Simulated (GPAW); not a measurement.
# Ba (Fm-3m) in GPAW: notebook, part 2 of 2

GPAW 26.7.0. The steps go on from the part before.

## 4. Qha, revPBE+D3(BJ)

Input file run.py:

```python
import json
import numpy as np
from ase import Atoms
from ase.calculators.mixing import SumCalculator
from ase.constraints import FixSymmetry
from ase.eos import EquationOfState
from ase.filters import FrechetCellFilter
from ase.io import write
from ase.optimize import BFGS
from ase.units import GPa, kJ, mol
from dftd3.ase import DFTD3
from phonopy import Phonopy
from phonopy.structure.atoms import PhonopyAtoms
from gpaw import GPAW, PW

atoms = Atoms(['Ba'],
              cell=[[0.0, 3.2326650028, 3.2326650028],
                    [3.2326650028, 0.0, 3.2326650028],
                    [3.2326650028, 3.2326650028, 0.0]],
              scaled_positions=[[0.0, 0.0, 0.0]],
              pbc=True)

calc = GPAW(mode=PW(510),
            xc='revPBE',
            kpts={'size': (4, 4, 4), 'gamma': True},
            occupations={'name': 'fermi-dirac', 'width': 0.05},
            nbands=12,
            convergence={'density': 1e-06, 'eigenstates': 1e-09},
            maxiter=50,
            txt='gpaw.txt')
atoms.calc = SumCalculator([calc, DFTD3(method='revpbe', damping='d3bj')])
atoms.set_constraint(FixSymmetry(atoms))
BFGS(FrechetCellFilter(atoms), trajectory='relax.traj', logfile='-').run(fmax=0.005, steps=40)
atoms.set_constraint()
energy = atoms.get_potential_energy()
forces = atoms.get_forces()
stress = atoms.get_stress()
calc.write('gs.gpw')
write('result.traj', atoms)
print('Cell:', atoms.cell.cellpar().round(4))
print(atoms.get_scaled_positions().round(5))

def force_constants(scale):
    unit = PhonopyAtoms(symbols=atoms.get_chemical_symbols(), cell=atoms.cell[:] * scale**(1 / 3),
                        scaled_positions=atoms.get_scaled_positions())
    ph = Phonopy(unit, supercell_matrix=np.diag([2, 2, 2]), primitive_matrix=np.eye(3), symprec=1e-4)
    ph.generate_displacements(distance=0.01)
    forces = []
    for i, sc in enumerate(ph.supercells_with_displacements):
        a = Atoms(sc.symbols, cell=sc.cell, scaled_positions=sc.scaled_positions, pbc=True)
        c = GPAW(mode=PW(510),
                 xc='revPBE',
                 kpts={'size': (2, 2, 2), 'gamma': True},
                 occupations={'name': 'fermi-dirac', 'width': 0.05},
                 nbands=60,
                 convergence={'density': 1e-06, 'eigenstates': 1e-09},
                 maxiter=50,
                 txt=f'disp-{scale:.3f}-{i:02d}.txt')
        a.calc = SumCalculator([c, DFTD3(method='revpbe', damping='d3bj')])
        f = a.get_forces()
        forces.append(f - f.mean(axis=0))
        print(f'displacement {i}: drift', f.mean(axis=0).round(5), flush=True)
    ph.forces = forces
    ph.produce_force_constants()
    ph.symmetrize_force_constants()
    return ph

qpoints = [[0.0, 0.0, 0.0], [0.0, 0.0, 0.5], [0.0, 0.5, 0.0], [0.0, 0.5, 0.5], [0.5, 0.0, 0.0], [0.5, 0.0, 0.5], [0.5, 0.5, 0.0], [0.5, 0.5, 0.5]]
results, volumes, free = {}, [], []
temperatures = np.arange(0, 1001, 50)
for scale in [0.97, 0.985, 1.0, 1.015, 1.03, 1.045, 1.06]:
    ph = force_constants(scale)
    ph.run_qpoints(qpoints)
    nu = ph.qpoints.frequencies * 33.35641  # THz to cm^-1
    results[f'{scale:.3f}'] = nu.tolist()
    for qp, f in zip(qpoints, nu):
        print(scale, np.round(qp, 4), f.round(2))
    a = atoms.copy()
    a.set_cell(atoms.cell * scale**(1 / 3), scale_atoms=True)
    c = GPAW(mode=PW(510),
             xc='revPBE',
             kpts={'size': (4, 4, 4), 'gamma': True},
             occupations={'name': 'fermi-dirac', 'width': 0.05},
             nbands=12,
             convergence={'density': 1e-06, 'eigenstates': 1e-09},
             maxiter=50,
             txt=f'cell-{scale:.3f}.txt')
    a.calc = SumCalculator([c, DFTD3(method='revpbe', damping='d3bj')])
    ph.run_mesh([15, 15, 15], is_gamma_center=True)
    ph.run_thermal_properties(temperatures=temperatures, cutoff_frequency=0.05)
    volumes.append(a.get_volume())
    free.append(a.get_potential_energy() + ph.thermal_properties.free_energy * kJ / mol)

fits = []
for f in np.transpose(free):
    if not 0 < f.argmin() < len(f) - 1:
        break  # the minimum has left the range of volumes
    fits.append(EquationOfState(volumes, f, eos='sj').fit())
fits = np.array(fits)
temperatures = temperatures[:len(fits)]
alpha = np.gradient(np.log(fits[:, 0]), temperatures)
for t, (v, gibbs, b), x in zip(temperatures, fits, alpha):
    print(f'{t:5d} K  V {v:9.4f} A^3  G {gibbs:12.6f} eV  B {b / GPa:8.2f} GPa  alpha_V {x * 1e6:8.2f} 1e-6/K')
results['qha'] = [temperatures.tolist(), fits[:, 0].tolist(), fits[:, 1].tolist(), (fits[:, 2] / GPa).tolist(), alpha.tolist(), volumes]
json.dump(results, open('phonons.json', 'w'))
```

Potentials or basis: the program's PAW data sets (release 1.2.1) made for this functional, pw.

Command:

```
> OMP_NUM_THREADS=1 python run.py
```

gpaw.txt:

```text
__  _  _
 | _ |_)|_||  |
 |__||  | ||/\| - 26.7.0

Input parameters:
  mode=PW(ecut=510.0),
  convergence={'density': 1e-06, 'eigenstates': 1e-09},
  kpts=MonkhorstPack(size=(4, 4, 4), gamma=True),
  maxiter=50,
  nbands=12,
  occupations=Occupations(name='fermi-dirac', width=0.05),
  xc=XC(name='revPBE')

Diagonalizing LCAO Hamiltonian
Converting LCAO to pw mode

       Ba

Atoms  # Å, Bohr magnetons
|   | symbol |        x |        y |        z |    initial magnetic moments |
|---|--------|----------|----------|----------|-----------------------------|
| 0 |     Ba | 0.000000 | 0.000000 | 0.000000 | ( 0.0000,  0.0000,  0.0000) |

Unit cell  # Å
| periodic |        x |        y |        z |  lengths |    angles |
|----------|----------|----------|----------|----------|-----------|
|      yes | 0.000000 | 3.232665 | 3.232665 | 4.571679 | 60.000000 |
|      yes | 3.232665 | 0.000000 | 3.232665 | 4.571679 | 60.000000 |
|      yes | 3.232665 | 3.232665 | 0.000000 | 4.571679 | 60.000000 |

Number of symmetries: 48
Symmetry operations  # r_c * U_cc + t_c -> r_c
|    | kind |            matrix            |
|----|------|------------------------------|
|  0 |  σ   |  1, 0, 0,  1, 0,-1,  1,-1, 0 |
|  1 |  C2  |  1, 0, 0,  1,-1, 0,  1, 0,-1 |
|  2 |  E   |  1, 0, 0,  0, 1, 0,  0, 0, 1 |
|  3 |  σ   |  1, 0, 0,  0, 0, 1,  0, 1, 0 |
|  4 |  C4  |  1, 0,-1,  1, 0, 0,  1,-1, 0 |
|  5 |  S6  |  1, 0,-1,  1,-1, 0,  1, 0, 0 |
|  6 |  σ   |  1, 0,-1,  0, 1,-1,  0, 0,-1 |
|  7 |  C3  |  1, 0,-1,  0, 0,-1,  0, 1,-1 |
|  8 |  S6  |  1,-1, 0,  1, 0, 0,  1, 0,-1 |
[... 143 lines left out ...]
SCF iterations
|iter     | |      energy | eigst |  dens |
|---------|-|-------------|-------|-------|
|iter:   1| |   -1.641060 | +0.01 |       |
|iter:   2| |   -1.867671 | -1.17 | -1.24 |
|iter:   3| |   -1.624004 | -1.81 | -1.27 |
|iter:   4| |   -1.657074 | -3.30 | -1.34 |
|iter:   5| |   -1.684542 | -3.42 | -1.42 |
|iter:   6| |   -1.685247 | -4.59 | -2.18 |
|iter:   7| |   -1.685249c| -6.30 | -2.95 |
|iter:   8| |   -1.685257c| -6.85 | -3.31 |
|iter:   9| |   -1.685257c| -8.81 | -4.17 |
[... 278 lines left out ...]
|  0.000000 | -0.001748 | -0.000000 |
|  0.000000 | -0.000000 | -0.001748 |

Forces  # eV/Ang
|        x |        y |       z |
|----------|----------|---------|
| -0.00000 | -0.00000 | 0.00000 |  # Ba   0

Interpolating wave functions to new cell

       Ba

Atoms  # Å, Bohr magnetons
|   | symbol |        x |        y |        z |    initial magnetic moments |
|---|--------|----------|----------|----------|-----------------------------|
| 0 |     Ba | 0.000000 | 0.000000 | 0.000000 | ( 0.0000,  0.0000,  0.0000) |

Unit cell  # Å
| periodic |         x |         y |        z |  lengths |    angles |
|----------|-----------|-----------|----------|----------|-----------|
|      yes | -0.000000 |  3.158610 | 3.158610 | 4.466949 | 60.000000 |
|      yes |  3.158610 | -0.000000 | 3.158610 | 4.466949 | 60.000000 |
|      yes |  3.158610 |  3.158610 | 0.000000 | 4.466949 | 60.000000 |

Number of symmetries: 48
Symmetry operations  # r_c * U_cc + t_c -> r_c
|    | kind |            matrix            |
|----|------|------------------------------|
|  0 |  σ   |  1, 0, 0,  1, 0,-1,  1,-1, 0 |
|  1 |  C2  |  1, 0, 0,  1,-1, 0,  1, 0,-1 |
|  2 |  E   |  1, 0, 0,  0, 1, 0,  0, 0, 1 |
|  3 |  σ   |  1, 0, 0,  0, 0, 1,  0, 1, 0 |
|  4 |  C4  |  1, 0,-1,  1, 0, 0,  1,-1, 0 |
|  5 |  S6  |  1, 0,-1,  1,-1, 0,  1, 0, 0 |
|  6 |  σ   |  1, 0,-1,  0, 1,-1,  0, 0,-1 |
|  7 |  C3  |  1, 0,-1,  0, 0,-1,  0, 1,-1 |
|  8 |  S6  |  1,-1, 0,  1, 0, 0,  1, 0,-1 |
[... 194 lines left out ...]
Stress tensor  # eV/Ang^3
|         x |         y |         z |
|-----------|-----------|-----------|
| -0.005385 |  0.000000 |  0.000000 |
|  0.000000 | -0.005385 |  0.000000 |
|  0.000000 |  0.000000 | -0.005385 |

Forces  # eV/Ang
|       x |       y |        z |
|---------|---------|----------|
| 0.00000 | 0.00000 | -0.00000 |  # Ba   0

Interpolating wave functions to new cell

       Ba

Atoms  # Å, Bohr magnetons
|   | symbol |        x |        y |        z |    initial magnetic moments |
|---|--------|----------|----------|----------|-----------------------------|
| 0 |     Ba | 0.000000 | 0.000000 | 0.000000 | ( 0.0000,  0.0000,  0.0000) |

Unit cell  # Å
| periodic |         x |         y |        z |  lengths |    angles |
|----------|-----------|-----------|----------|----------|-----------|
|      yes | -0.000000 |  3.160716 | 3.160716 | 4.469928 | 60.000000 |
|      yes |  3.160716 | -0.000000 | 3.160716 | 4.469928 | 60.000000 |
|      yes |  3.160716 |  3.160716 | 0.000000 | 4.469928 | 60.000000 |

Number of symmetries: 48
Symmetry operations  # r_c * U_cc + t_c -> r_c
|    | kind |            matrix            |
|----|------|------------------------------|
|  0 |  σ   |  1, 0, 0,  1, 0,-1,  1,-1, 0 |
|  1 |  C2  |  1, 0, 0,  1,-1, 0,  1, 0,-1 |
|  2 |  E   |  1, 0, 0,  0, 1, 0,  0, 0, 1 |
|  3 |  σ   |  1, 0, 0,  0, 0, 1,  0, 1, 0 |
|  4 |  C4  |  1, 0,-1,  1, 0, 0,  1,-1, 0 |
|  5 |  S6  |  1, 0,-1,  1,-1, 0,  1, 0, 0 |
|  6 |  σ   |  1, 0,-1,  0, 1,-1,  0, 0,-1 |
|  7 |  C3  |  1, 0,-1,  0, 0,-1,  0, 1,-1 |
|  8 |  S6  |  1,-1, 0,  1, 0, 0,  1, 0,-1 |
[... 192 lines left out ...]
Stress tensor  # eV/Ang^3
|         x |         y |         z |
|-----------|-----------|-----------|
| -0.005252 |  0.000000 |  0.000000 |
|  0.000000 | -0.005252 | -0.000000 |
|  0.000000 | -0.000000 | -0.005252 |

Forces  # eV/Ang
|       x |        y |        z |
|---------|----------|----------|
| 0.00000 | -0.00000 | -0.00000 |  # Ba   0

# Writing to gs.gpw (mode='')
```

It took 20 min on 1 thread of Arm Neoverse V1, shared host; peak memory 0.9 GiB.

Results:

```yaml
Free_energy: -2.0003 eV
Relaxed_volume: 63.15 Å³/atom
Relaxed_cell: a = 4.470 Å, b = 4.470 Å, c = 4.470 Å, α = 60.00°, β = 60.00°, γ = 60.00°
Space_group_after_relaxing_to_0.05_Å: Fm-3m (No. 225)
Pressure_after_relaxing: 0.0 GPa
Band_gap_on_the_k_mesh: none (metal or under the smearing width)
Highest_phonon_frequency: 86 cm⁻¹
Dispersion_energy_per_atom: -0.325 eV
```

Final structure:
```cif
data_structure
_symmetry_space_group_name_H-M 'P 1'
_symmetry_Int_Tables_number 1
_cell_length_a 4.4699
_cell_length_b 4.4699
_cell_length_c 4.4699
_cell_angle_alpha 60.000
_cell_angle_beta 60.000
_cell_angle_gamma 60.000
_cell_volume 63.15
loop_
_atom_site_label
_atom_site_type_symbol
_atom_site_fract_x
_atom_site_fract_y
_atom_site_fract_z
_atom_site_occupancy
Ba1 Ba 0.00000 0.00000 0.00000 1
```

Phonon frequencies in cm⁻¹ (negative: imaginary):
| q point | frequencies |
| --- | --- |
| (0.000, 0.000, 0.000) | 0 0 0 |
| (0.000, 0.000, 0.500) | 39 39 79 |
| (0.000, 0.500, 0.000) | 39 39 79 |
| (0.000, 0.500, 0.500) | 61 61 86 |
| (0.500, 0.000, 0.000) | 39 39 79 |
| (0.500, 0.000, 0.500) | 61 61 86 |
| (0.500, 0.500, 0.000) | 61 61 86 |
| (0.500, 0.500, 0.500) | 39 39 79 |

Caveat: the k mesh is coarse; the cutoff is short for stress and forces, so pressures can be off by a GPa or more; the density grid can change from cell to cell, which puts small steps into energies and stress; the phonons are harmonic and from a small supercell; pairwise dispersion overbinds metals, which lowers pressure and volume. Spin-orbit coupling is left out, which matters for the levels of Ba.

## 5. The runs side by side

| task | level | potentials or basis | spin | cell | k mesh | cutoff (eV) | maxiter | band path | band points | spin axis theta (degrees) | spin axis phi (degrees) | other keys | pressure (GPa) |
| --- | --- | --- | --- | --- | --- | --- | --- | --- | --- | --- | --- | --- | --- |
| equation of state | r2SCAN+D3(BJ) | GPAW PAW data sets (gpaw-data 1.2.1), pw | off | as given | 7 × 7 × 7 | 600 | 150 | - | - | - | - | - | - |
| band structure | PBE | JTH PAW 2.0, PBE, pw | SOC, no magnetisation | as given | 7 × 7 × 7 | 600 | 150 | GXWKGLUWLK,UX | 80 | 0 | 0 | - | -0.2 |
| qha | revPBE+D3(BJ) | the program's PAW data sets (release 1.2.1) made for this functional, pw | off | relaxed | 4 × 4 × 4 | 510 | 50 | - | - | - | - | several, not listed | 0.0 |

Alike in all rows: smearing fermi-dirac 0.05 eV.

Caveats: the fit is doubtful: noisy points or a state that changes with volume (some runs); the PAW data sets were made with another functional, which shifts forces and pressure a little (some runs); this set's barium file shifts pressures by 1.5 GPa and gaps by 0.1 eV against other sets (some runs); the program truncates these outside data sets (some runs); spin-orbit coupling was added after a scalar SCF, so levels and gaps hold it while energy, forces, pressure and moments don't (some runs); this program's spin-orbit splittings come out too wide for heavy elements (some runs).

Total energies depend on the potentials used, so only differences within one code and one set of settings carry meaning.
